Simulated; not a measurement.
An input:

```yaml
crystal:
  lattice:
    - [0.0, 2.5920764692, 2.5920764692]
    - [2.5920764692, 0.0, 2.5920764692]
    - [2.5920764692, 2.5920764692, 0.0]
  atoms:
    - { symbol: Th, position: [0.0, 0.0, 0.0] }
hamiltonian:
  xc: r2scan
  pseudopotentials:
    kind: paw
    paw:
      Th: "pseudopotentials/Th.paw"
basis:
  ecutwfc: 500
  fft_grid_basis: typed
kpoints:
  mp_grid: { grid: [17, 17, 17], shift: [0, 0, 0] }
magnetization:
  spin_polarized: false
scf:
  occupations: { method: fermi_dirac, width: 0.1 }
```

and its output:

```
Engine: dft, x86_64-unknown-linux-gnu
Pseudopotentials: kind: paw
Pseudopotential: Th, paw, valence charge 12, recommended cutoff 500 eV (meta_gga) 
Functional definition: r2SCAN
  parameter k0 = 0.174
  parameter k1 = 0.065
  parameter a1 = 4.9479
  exchange = r2scan_x(k0 = k0, k1 = k1, a1 = a1)
  correlation = r2scan_c
Crystal: 1 atoms, lattice volume = 34.832 Å³
Basis set: ecut = 500 eV, 893 PW (Γ), exchange–correlation on 108×108×108 points (64 copies of the dense FFT grid, shifted against one another)
Bands: 10, of which v1, the nominal top of the filled ones, is band 6 counted from 1 (5 counted from 0)
Symmetry: 48 space group operations
Space group: Fm-3m (ITA 225), of the structure as read, at distance tolerance 3.3e-5 Å
k-points: 165 of 4913
Non-local potential: Th, projectors of the file, l = 0: 3, l = 1: 2, l = 2: 2, l = 3: 3
PAW form: soft (Blöchl's): semilocal exchange-correlation on the pseudo side does not see the compensation charge
PAW frozen core: Th, regenerated for the run's functional (the file was generated under x = pbe(κ = 0.804, μ = 0.2195149727645171), c = pbe(β = 0.06672455060314922))
PAW one-centre angular grid: Th, 974 points (default); XC on 160 Gauss nodes
Initial density: superposition of atomic densities (neutral atoms: chi_scale 0, normalization atom), corrected by the library's trained network
Initial wavefunctions: pseudopotential atomic-orbital guess
Functional: x = r2scan, c = r2scan; τ floored in thin density (d = 2e-4 eV/Å³)
SCF iter   1: F=—  HF=-13244.495281 eV  |F-HF|=—  |Δ(HF+E_count)|=         —  Δρ=6.72e-3  dr2=1.90e-2  dr2_τ=3.07e-3  ethr=1.77e-3  ⟨swp⟩=4.2  Hψ=8408  notcnv=0
SCF iter   2: F=—  HF=-13244.539911 eV  |F-HF|=—  |Δ(HF+E_count)|=   4.46e-2  Δρ=3.85e-3  dr2=5.03e-3  dr2_τ=1.89e-4  ethr=1.58e-4  ⟨swp⟩=2.1  Hψ=4459  notcnv=0
SCF iter   3: F=—  HF=-13244.541821 eV  |F-HF|=—  |Δ(HF+E_count)|=   1.91e-3  Δρ=5.74e-4  dr2=7.71e-5  dr2_τ=1.21e-5  ethr=4.19e-5  ⟨swp⟩=2.2  Hψ=3154  notcnv=0
SCF iter   4: F=—  HF=-13244.541946 eV  |F-HF|=—  |Δ(HF+E_count)|=   1.26e-4  Δρ=1.03e-4  dr2=2.70e-6  dr2_τ=2.09e-7  ethr=6.43e-7  ⟨swp⟩=2.0  Hψ=2713  notcnv=0
SCF iter   5: F=—  HF=-13244.541948 eV  |F-HF|=—  |Δ(HF+E_count)|=   1.61e-6  Δρ=2.54e-5  dr2=1.41e-7  dr2_τ=4.45e-9  ethr=2.25e-8  ⟨swp⟩=2.0  Hψ=2505  notcnv=0
SCF iter   6: F=-13244.541948 eV  HF=-13244.541948 eV  |F-HF|=9.45e-9  |Δ(HF+E_count)|=   3.81e-7  Δρ=5.09e-6  dr2=5.91e-9  dr2_τ=1.36e-9  ethr=8.33e-10  ⟨swp⟩=2.9  Hψ=3903  notcnv=0
SCF 1 converged in 6 iterations: F = -13244.541948 eV  dr2 = 5.91e-9
SCF converged after 6 iterations
Free energy (F): -13244.541948 eV
Harris-Foulkes:  -13244.541948 eV  (|F-HF|=9.45e-9)
Internal energy: -13244.496084 eV  (E = F + TS)
E sigma→0 (E₀):  -13244.519016 eV
Entropy (-TS):   -0.045864 eV (-45.864 meV/atom)
Fermi energy:    14.458461 eV
--- Per-component energies (eV) ---
  E_band       = -22.442347
  E_kinetic    = 222.692441
  E_local      = -345.181816  (includes V_loc(G=0)·N_el)
  E_nonlocal   = 155.952135
  E_hartree    = 85.122126
  E_xc         = -371.332627
  E_vxc        = -193.943794  (∫ρ·V_xc dr)
  E_paw        = -12074.973354  (= ΣΔE_a)
  E_vpaw       = -42.253905  (= ΣTr[D̂ρ^β])
  E_aug_tail   = -0.000000  (compensation charges beyond the density's cutoff)
  E_vtau       = 10.048892  (kinetic-family band-sum trace: ∫τ·v_τ [+ j·A + Jᵃ·Aᵃ] dr)
  E_ewald      = -916.922788
  E_core_change = 0.147799  (= ΣΔE_core)
  E_smearing   = -0.045864  (= −TS)
  E_closure    = 0.000000  (closes the sum)
  Σ components = -13244.541948   (vs F -13244.541948, Δ=0.00e0)
```

Time and hardware: the run behind this took 1.2 s on 4 threads (processor not recorded). The program was a development build.
